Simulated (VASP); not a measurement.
A run of VASP 6.6.1 is set up as follows.

The input INCAR:

```
  PREC = Accurate
  ENCUT = 520
  EDIFF = 1E-6
  ISMEAR = -1
  SIGMA = 0.05
  LREAL = F
  LASPH = T
  NELM = 100
  ALGO = Normal
  ISIF = 2
  LWAVE = F
  LCHARG = T
  GGA = PE
  LELF = T
  LVHAR = T
  NBANDS = 25
```

Contents of KPOINTS:

```
Automatic mesh
0
Gamma
  10 10 5
```

The input POSCAR:

```
CuO
1.0
    2.3573593924     -1.7226334429      0.0000000000
    2.3573593924      1.7226334429      0.0000000000
   -0.8556569116      0.0000000000      5.0913661947
Cu O
2 2
Direct
    0.5000000000      0.0000000000      0.5000000000
    0.0000000000      0.5000000000      0.0000000000
    0.4184000000      0.5816000000      0.7500000000
    0.5816000000      0.4184000000      0.2500000000
```

Potentials or basis: VASP PAW PBE potentials, release 64 (Cu, O).

Run with:

```sh
$ cat potpaw_PBE.64/Cu/POTCAR potpaw_PBE.64/O/POTCAR > POTCAR
$ mpirun -np 1 vasp_std > vasp.out
```

Question: What does it give for the pressure?

Answer: 2.9 GPa.

Question: Estimate the band gap on the k mesh.

Answer: None (metal or under the smearing width).

Question: Predict the largest force.

Answer: 0.280 eV/Å.

Forces on the atoms (eV/Å):
```
Cu   0.000  0.000  0.000
Cu   0.000  0.000  0.000
O    0.000 -0.280  0.000
O    0.000  0.280  0.000
```

Caveat: the run has no spin polarisation; semilocal functionals often make such compounds metallic where correlation or magnetic order opens a gap, which also shifts bond lengths. With open d or f shells a metallic result of PBE can be an artefact of self-interaction; +U or a hybrid may open a gap.

Timing: the PBE single point behind this (4 atoms in its input) took 70 s of wall time on one MPI rank of AMD EPYC 9R45 (Zen 5). The host was shared with other jobs, which can slow a run.
